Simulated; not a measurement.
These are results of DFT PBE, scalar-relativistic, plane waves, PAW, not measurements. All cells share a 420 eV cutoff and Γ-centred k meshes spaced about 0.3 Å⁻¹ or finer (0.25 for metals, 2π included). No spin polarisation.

Relaxed structures of BaGa₂H₂, with energies over the first row. Coordination counts H atoms around Ba and Ga (those within 1.25 times the shortest such distance or 1.15 times the sum of covalent radii).

| # | form | sites | V (Å³/atom) | coordination | ΔE (meV/atom) |
| --- | --- | --- | --- | --- | --- |
| 1 | P-3m1 | Ba 1b; Ga 2d; H 2d | 17.7 | Ba 6, Ga 1 | 0 |
| 2 | Cmmm | Ba 2d; Ga 4i; H 4g | 19.8 | Ba 4, Ga 2 | 310 |

A further structure, relaxed alike:

```cif
data_structure
_symmetry_space_group_name_H-M 'I4mm'
_symmetry_Int_Tables_number 107
_cell_length_a 4.2684
_cell_length_b 4.2684
_cell_length_c 11.5635
_cell_angle_alpha 90.000
_cell_angle_beta 90.000
_cell_angle_gamma 90.000
_cell_volume 210.68
loop_
_atom_site_label
_atom_site_type_symbol
_atom_site_symmetry_multiplicity
_atom_site_Wyckoff_symbol
_atom_site_fract_x
_atom_site_fract_y
_atom_site_fract_z
_atom_site_occupancy
Ba1 Ba 2 a 0.50000 0.50000 0.05715 1
Ga1 Ga 4 b 0.00000 0.50000 0.28910 1
H1 H 4 b 0.00000 0.50000 0.43731 1
```

Task: Place it among the others.

Result: It falls between rows 1 and 2, 277 meV/atom above row 1, with space group I4mm (No. 107) and 21.1 Å³/atom. Counting H atoms around Ba and Ga, this cell has Ba 4, Ga 1 and row 1 has Ba 6, Ga 1. Ba has 4 H at 2.54 Å and 4 Ga at 3.43 Å; Ga has 1 H at 1.71 Å, 4 Ga at 3.02 Å and 2 Ba at 3.43 Å; H is surrounded by 1 Ga at 1.71 Å and 2 Ba at 2.54 Å.

With hydrogen, zero-point motion can shift such differences by 10 meV/atom or more. With atoms moved at random, row 1 came back. Row 2 and the further cell had no clear such test and can be saddle points. Row 1 has the structure into which a cell as deposited in COD relaxes.

Wall-clock times, where recorded: PBE cell relaxation (5 runs, 5 atoms), 62 s to 2.5 min each on one thread; PBE phonon run, 7.7 min on 3 threads. They ran on Arm Neoverse V2. Launch command of the longest: `dft run input.yaml --threads 3 --pin off --max-ram 7680MiB --backend cpu --events-out ev --progress --plain --runs-dir out`. The times give a sense of scale, and aren't a controlled comparison. The hosts were shared, and the program was a development build.
